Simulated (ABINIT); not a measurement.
Crystal: Te2Pd (Merenskyite).

```
Te Pd
1.0
     4.03650    0.00000    0.00000
    -2.01825    3.49571    0.00000
     0.00000    0.00000    5.12620
Te Pd
2 1
Direct
  0.66667 0.33333 0.75000
  0.33333 0.66667 0.25000
  0.00000 0.00000 0.00000
```

Base run:

| Item | Value |
| --- | --- |
| Program | ABINIT 10.8.3 (patched build) |
| Functional | LDA |
| Potentials or basis | JTH PAW PBE v2.0 |
| Cutoff | 707 eV |
| k mesh | 8 × 8 × 5 |
| Occupations | fermi-dirac, width 0.05 eV |
| Spin | no spin polarisation |

Its results: band gap on the k mesh none (metal or under the smearing width); pressure 1.4 GPa; largest force 0.713 eV/Å.

**Question.** After a change of settings the same cell gave: band gap on the k mesh none (metal or under the smearing width); pressure 14.2 GPa; largest force 1.411 eV/Å. Which change was it?
A. functional from LDA to PW91
B. functional from LDA to AM05
C. functional from LDA to RPBE
D. functional from LDA to BLYP

**Answer.** D.

BLYP binds less tightly than LDA, so the same cell stands under more pressure.

Caveats: the PAW data sets were made with another functional, which shifts forces and pressure a little; the cell's inner coordinates are idealised or old, which leaves forces on the atoms.

Runs at the PBE level aren't shown here.

Cost: 8 timed runs behind this (inputs of 3 atoms) took 94 s to 2 min of wall time each (median 1.7 min), on one thread of Intel Xeon 6975P-C (Granite Rapids). Among them: RPBE single point, 94 s; AM05 single point, 1.7 min; BLYP single point, 1.8 min; LDA single point, 1.8 min; PW91 single point, 2 min. This isn't a like-for-like benchmark. The hosts were shared with other jobs, which can slow a run.
